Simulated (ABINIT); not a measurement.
WO3:

```xyz
4
Lattice="3.8062 0.0000 0.0000 0.0000 3.8062 0.0000 0.0000 0.0000 3.8062" Properties=species:S:1:pos:R:3 pbc="T T T"
W     0.0000    0.0000    0.0000
O     1.9031    0.0000    0.0000
O     0.0000    1.9031    0.0000
O     0.0000    0.0000    1.9031
```

The cell comes from a database or a generator and needn't be the stable form of this composition.

Base run:

| Property | Result |
| --- | --- |
| Program | ABINIT 10.8.3 (patched build) |
| Functional | PBEsol |
| Potentials or basis | JTH PAW PBE v2.0 |
| Cutoff | 626 eV |
| k mesh | 7 × 7 × 7 |
| Occupations | fermi-dirac, width 0.05 eV |
| Spin | no spin polarisation |

Its results: band gap on the k mesh 0.60 eV, indirect (least direct gap 1.56 eV); pressure 0.0 GPa.

**Question.** The run is repeated on the same cell with these changes: functional from PBEsol to PBE. What comes out?

**Answer.** Band gap on the k mesh 0.68 eV, indirect (least direct gap 1.64 eV); pressure 4.9 GPa.

PBE binds less tightly than PBEsol, so the same cell stands under more pressure.

Caveats: spin-orbit coupling is left out, which moves the levels of the heavy elements; the atomic spheres overlap; the PAW data sets were made with another functional, which shifts forces and pressure a little (some runs).

A k mesh can miss the band edges.

Wall times with 4 atoms in the input: PBE band structure, 66 s; PBEsol band structure, 72 s. They ran on one thread of Intel Xeon Platinum 8488C (Sapphire Rapids). Launch command: `abinit run.abi > log 2>&1`. Each time covers all that its run computed. The hosts were shared with other jobs.
